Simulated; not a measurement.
Computed with an electronic-structure code, DFT PBE, scalar-relativistic, plane waves, PAW. Settings: cutoff 420 eV, Γ-centred meshes no coarser than 0.19 Å⁻¹ for metals and 0.3 Å⁻¹ for insulators (2π included), Gaussian smearing.

All energies are static (0 K, no zero-point motion). The comparison covers the computed candidates alone. No run is spin-polarised.

Problem. Which of these relaxed structures of P3N5 is the lowest in energy?
A.

Space group C2/c (No. 15). a = 8.201 Å, b = 5.906 Å, c = 9.260 Å, α = 90.00°, β = 115.64°, γ = 90.00°
```csv
atom,site,symmetry,x,y,z
P,4e,2,0.5000,0.0174,0.7500
P,8f,1,0.8662,0.2041,0.4449
N,4a,-1,0.0000,0.0000,0.5000
N,8f,1,0.8685,0.3618,0.3088
N,8f,1,0.3549,0.8552,0.6000
```

B.

Space group Imm2 (No. 44). a = 2.633 Å, b = 13.084 Å, c = 4.500 Å, α = 90.00°, β = 90.00°, γ = 90.00°
```tsv
atom	site	symmetry	x	y	z
P	4d	m..	0.0000	0.3171	0.5411
P	2a	mm2	0.0000	0.0000	0.7025
N	4d	m..	0.0000	0.2264	0.2641
N	4d	m..	0.5000	0.3962	0.4228
N	2b	mm2	0.5000	0.0000	0.5062
```

Solution. A. The C2/c (No. 15) one; the other lies 93 meV/atom higher.

Wall times, where recorded: PBE relaxation (2 atoms), 25 s; PBE cell relaxation (4 runs, 4 to 16 atoms), 1.7 to 4.1 min each. They ran on one thread of various Arm Neoverse and Intel Xeon processors (where recorded). The times give a sense of scale, and aren't a controlled comparison. Some hosts were shared, and the program was a development build.
